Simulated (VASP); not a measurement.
# K2S in VASP: work function with PBE

Aim: the work function of K2S with PBE.

All numbers are computed with VASP 6.6.1; they aren't measurements. Logs are shortened: lines on timing, memory, paths and dates and some standing lists are left out, and cuts for length are marked.

## Step 1: The cell of the first run

The cell holds a slab with vacuum, 9 atoms: a = 5.226 Å, b = 5.226 Å, c = 24.239 Å, α = 90.00°, β = 90.00°, γ = 90.00°.

## Step 2: Work function, PBE (the (1 0 0) slab of K2S, cut from the database cell, not relaxed)

Contents of INCAR:

```
SYSTEM = K2S
PREC = Accurate ; ENCUT = 520
EDIFF = 1E-6 ; ISMEAR = 0
SIGMA = 0.05 ; LREAL = .FALSE.
LASPH = .TRUE. ; NELM = 80
ALGO = Normal ; ISIF = 2
LWAVE = .FALSE. ; LCHARG = .TRUE.
LDIPOL = .TRUE. ; IDIPOL = 3
DIPOL = 0.5 0.5 0.487 ; GGA = PE
LELF = .TRUE. ; LVHAR = .TRUE.
LVACPOTAV = .TRUE.
```

Contents of KPOINTS:

```
Automatic mesh
0
G
  5 5 1
  0 0 0
```

Contents of POSCAR:

```
K2S
1.0
    5.2262262197      0.0000000000      0.0000000000
    0.0000000000      5.2262262197      0.0000000000
    0.0000000000      0.0000000000     24.2387500000
K S
6 3
Direct
    0.5000000000      0.0000000000      0.3094218968
    0.0000000000      0.5000000000      0.3094218968
    0.0000000000      0.5000000000      0.4618843794
    0.5000000000      0.0000000000      0.4618843794
    0.5000000000      0.0000000000      0.6143468619
    0.0000000000      0.5000000000      0.6143468619
    0.5000000000      0.5000000000      0.3856531381
    0.0000000000      0.0000000000      0.5381156206
    0.5000000000      0.5000000000      0.6905781032
```

Potentials or basis: VASP PAW PBE potentials, release 64 (K_sv, S).

On the command line:

```
$ cat potpaw_PBE.64/K_sv/POTCAR potpaw_PBE.64/S/POTCAR > POTCAR
$ mpirun -np 1 vasp_std > vasp.out
```

OUTCAR:

```text
SYSTEM = K2S
   PREC = Accurate
   ENCUT = 520
   EDIFF = 1E-6
   ISMEAR = 0
   LREAL = .FALSE.
   LASPH = .TRUE.
   NELM = 80
   ISIF = 2
   GGA = PE

 ion  position               nearest neighbor table
   1  0.500  0.000  0.309-   7 3.20   7 3.20   2 3.70   2 3.70   2 3.70   2 3.70   4 3.70
   2  0.000  0.500  0.309-   7 3.20   7 3.20   1 3.70   1 3.70   1 3.70   1 3.70   3 3.70
   3  0.000  0.500  0.462-   8 3.20   8 3.20   7 3.20   7 3.20   6 3.70   4 3.70   4 3.70   4 3.70
                             4 3.70   2 3.70
   4  0.500  0.000  0.462-   8 3.20   8 3.20   7 3.20   7 3.20   5 3.70   3 3.70   3 3.70   3 3.70
                             3 3.70   1 3.70
   5  0.500  0.000  0.614-   9 3.20   9 3.20   8 3.20   8 3.20   4 3.70   6 3.70   6 3.70   6 3.70
                             6 3.70
   6  0.000  0.500  0.614-   9 3.20   9 3.20   8 3.20   8 3.20   3 3.70   5 3.70   5 3.70   5 3.70
                             5 3.70
   7  0.500  0.500  0.386-   1 3.20   2 3.20   1 3.20   2 3.20   3 3.20   4 3.20   4 3.20   3 3.20

   8  0.000  0.000  0.538-   3 3.20   4 3.20   3 3.20   4 3.20   5 3.20   6 3.20   6 3.20   5 3.20

   9  0.500  0.500  0.691-   5 3.20   6 3.20   5 3.20   6 3.20

  LATTYP: Found a simple tetragonal cell.
 ALAT       =     5.2262262197
 C/A-ratio  =     4.6379067765

  Lattice vectors:

 A1 = (   5.2262262197,   0.0000000000,   0.0000000000)
 A2 = (   0.0000000000,   5.2262262197,   0.0000000000)
 A3 = (   0.0000000000,   0.0000000000,  24.2387500000)

Analysis of symmetry for initial positions (statically):
=====================================================================
 Subroutine PRICEL returns:
 Original cell was already a primitive cell.

 Routine SETGRP: Setting up the symmetry group for a
 simple tetragonal supercell.

 Subroutine GETGRP returns: Found  8 space group operations
 (whereof  8 operations were pure point group operations)
 out of a pool of 16 trial point group operations.

The static configuration has the point symmetry C_4v.

Analysis of symmetry for dynamics (positions and initial velocities):
=====================================================================
 Subroutine PRICEL returns:
 Original cell was already a primitive cell.

 Routine SETGRP: Setting up the symmetry group for a
 simple tetragonal supercell.

 Subroutine GETGRP returns: Found  8 space group operations
 (whereof  8 operations were pure point group operations)
[... 106 lines left out ...]
   TEBEG  =    0.0;   TEEND  =   0.0 temperature during run
   PSTRESS=    0.0 pullay stress
   NELECT =      72.0000    total number of electrons
   NUPDOWN=      -1.0000    fix difference up-down
   EMIN   =  10.00;   EMAX   =-10.00  energy-range for DOS
   EFERMI =   0.00;   METHOD = LEGACY
   ISMEAR =     0;   SIGMA  =   0.05  broadening in eV -4-tet -1-fermi 0-gaus
   EFERMI_NEDOS =   21; number of points for ismear=-14 and -15
   IALGO  =     38    algorithm
   IMIX   =      4    mixing-type and parameters
     AMIX     =   0.40;   BMIX     =  1.00
     AMIX_MAG =   1.60;   BMIX_MAG =  1.00
  volume/ion in A,a.u.               =      73.56       496.41
  Fermi-wavevector in a.u.,A,eV,Ry     =   0.781430  1.476689  8.308166  0.610633
  Thomas-Fermi vector in A             =   1.884946
   LORBIT       =      0    0 simple, 1 ext, 2 COOP (PROOUT), +10 PAW based schemes
   GGA     = PE    functional components
   LHFCALC =     F    Hartree Fock is set to
   AEXX    =    0.0000 exact exchange contribution
   IVDW    =     0    specifies the selected vdW correction
   LEPSILON=     F    determine dielectric tensor
   LRPA    =     F    only Hartree local field effects (RPA)
 non-spin polarized calculation
 Gauss-broadening in eV      SIGMA  =   0.05
  energy-cutoff  :      520.00
  volume of cell :      662.04
 maximum number of plane-waves:     17845
 NGX is ok and might be reduce to    40
   NGX = 19   NGY = 19   NGZ = 91

 number of electron      71.9999998 magnetization

 dipolmoment           0.000000      0.000000      0.637321 electrons x Angstroem

 Free energy of the ion-electron system (eV)
  ---------------------------------------------------
  ext. energy  EPLUGINS =         0.00000000
  ---------------------------------------------------
  free energy    TOTEN  =       -24.39202431 eV

  energy without entropy =      -24.36766255  energy(sigma->0) =      -24.37984343

 E-fermi :  -2.0411     XC(G=0):  -4.0954

 val. band max:       -2.0825325427   @ k =   0.4000   0.2000   0.0000
 cond. band min:      -2.0373274009   @ k =   0.4000   0.0000   0.0000
 fundamental gap:      0.0452051419
 Fermi energy:        -2.0411212360

 k-point     1 :       0.0000    0.0000    0.0000
  band No.  band energies     occupation
      1     -34.1461      2.00000
      2     -34.0910      2.00000
      3     -32.6643      2.00000
      4     -32.6083      2.00000
      5     -31.6329      2.00000
      6     -31.5768      2.00000
[... 265 lines left out ...]
     42       0.7206      0.00000
     43       1.2686      0.00000

------------------------ aborting loop because EDIFF is reached ----------------------------------------

  FORCE on cell =-STRESS in cart. coord.  units (eV):
  Direction    XX          YY          ZZ          XY          YZ          ZX
  --------------------------------------------------------------------------------------
  -------------------------------------------------------------------------------------
  Total        2.0053021      2.0053021     -0.7156101      0.0000000      0.0000000      0.0000000
  in kB        4.8529272      4.8529272     -1.7318106      0.0000000      0.0000000      0.0000000
  external PRESSURE =       2.6580146 kB  Pullay stress =       0.0000000 kB

 VOLUME and BASIS-vectors are now :
 -----------------------------------------------------------------------------
  energy-cutoff  :      520.00
  volume of cell :      662.04
      direct lattice vectors                 reciprocal lattice vectors
     5.226226220  0.000000000  0.000000000     0.191342655  0.000000000  0.000000000
     0.000000000  5.226226220  0.000000000     0.000000000  0.191342655  0.000000000
     0.000000000  0.000000000 24.238750000     0.000000000  0.000000000  0.041256253

 POSITION                                       TOTAL-FORCE (eV/Angst)
 -----------------------------------------------------------------------------------
      2.61311      0.00000      7.50000         0.000000     -0.000000      0.106659
      0.00000      2.61311      7.50000        -0.000000     -0.000000      0.106659
      0.00000      2.61311     11.19550         0.000000     -0.000000      0.287091
      2.61311      0.00000     11.19550         0.000000     -0.000000      0.287091
      2.61311      0.00000     14.89100         0.000000     -0.000000      0.584751
      0.00000      2.61311     14.89100         0.000000     -0.000000      0.584751
      2.61311      2.61311      9.34775         0.000000      0.000000     -0.613409
      0.00000      0.00000     13.04325         0.000000     -0.000000     -0.559908
      2.61311      2.61311     16.73875         0.000000      0.000000     -0.783684
 -----------------------------------------------------------------------------------
    total drift:                                0.000000      0.000000     -0.000407

  FREE ENERGIE OF THE ION-ELECTRON SYSTEM (eV)
  ---------------------------------------------------
  free  energy   TOTEN  =       -24.3920243083 eV

  energy  without entropy=      -24.3676625462  energy(sigma->0) =      -24.37984343

 vacuum level on the upper side and lower side of the slab         4.804         0.580
```

Wall time 6.6 min (1 thread of Intel Xeon Platinum 8259CL at 2.50GHz (Skylake/Cascade Lake), shared host); peak memory 0.63 GiB.

What came out:

- Free energy: -24.3920 eV
- Largest force: 0.784 eV/Å
- Band gap on the k mesh: none (metal or under the smearing width)
- Work function of the upper face: 6.85 eV
- Work function of the lower face: 2.62 eV

Forces on the atoms (eV/Å):
```
K    0.000  0.000  0.107
K    0.000  0.000  0.107
K    0.000  0.000  0.287
K    0.000  0.000  0.287
K    0.000  0.000  0.585
K    0.000  0.000  0.585
S    0.000  0.000 -0.613
S    0.000  0.000 -0.560
S    0.000  0.000 -0.784
```
